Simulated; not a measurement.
# BaTiO3 under strain — field gradients at the nuclei

The cell is an entry of the Crystallography Open Database (COD), relaxed with PBE at fixed cell and then changed (z compressed by 2 %, ions relaxed).

```
Ba Ti O
1.0
     3.99980    0.00000    0.00000
     0.00000    3.99980    0.00000
     0.00000    0.00000    3.93764
Ba Ti O
1 1 3
Cartesian
  0.0000 0.0000 0.0063
  1.9999 1.9999 1.9411
  1.9999 1.9999 0.0540
  1.9999 0.0000 2.0077
  0.0000 1.9999 2.0077
```

Sites (sets of like atoms) are named by element and the number of their first atom in this list.

All values are calculated (DFT, PBE, plane waves and PAW, scalar-relativistic, 420 eV cutoff, Γ-centred 8×8×8 k-points, Fermi–Dirac smearing 0.02 eV), not measured.

V_zz is the principal component of the electric field gradient with the largest magnitude, η = (V_xx − V_yy)/V_zz and C_Q = eQV_zz/h. ν_Q = 3|C_Q|/[2I(2I − 1)].

¹³⁷Ba: I = 3/2, Q = 236.0 mb; Ti-47: I = 5/2, Q = 302.0 mb; 17O: I = 5/2, Q = -25.58 mb. Q values from Pyykkö, Mol. Phys. 116, 1328 (2018).

```
site  atoms (order as listed)                                           first shell  C_Q (MHz)     η  ν_Q (MHz)
  Ba                        1                                   12 O at 2.78–2.83 Å      -2.22  0.00       1.11
  Ti                        2                                    6 O at 1.89–2.05 Å      -11.7  0.00       1.75
  O3                        3  2 Ti at 1.89–2.05 Å, angle 180°; also 4 Ba at 2.83 Å     -0.987  0.00      0.148
  O4                     4, 5  2 Ti at 2.00 Å, angle 176°; also 4 Ba at 2.78–2.83 Å      -1.70  0.22      0.254
```

An axis of threefold or higher order runs through Ba, Ti and O3, so V_zz lies along it and η is zero. At O4 V_zz points along the line of its two bonds (within 1°).

Without spin–orbit coupling (the program notes it for Ba) the gradients can shift by some per cent, and by up to a factor of two, as the program warns. At this changed cell the PBE pressure is 6 GPa.

The relaxation (7 steps) took 55 s of wall time (55 s of CPU time) and 0.57 GiB at its peak, on 1 thread of Intel Xeon Platinum 8488C (Sapphire Rapids) (x86_64; 16 cores open to the job, memory cap 3.0 GiB, no GPU), a shared host with a load of 0.5 a core.
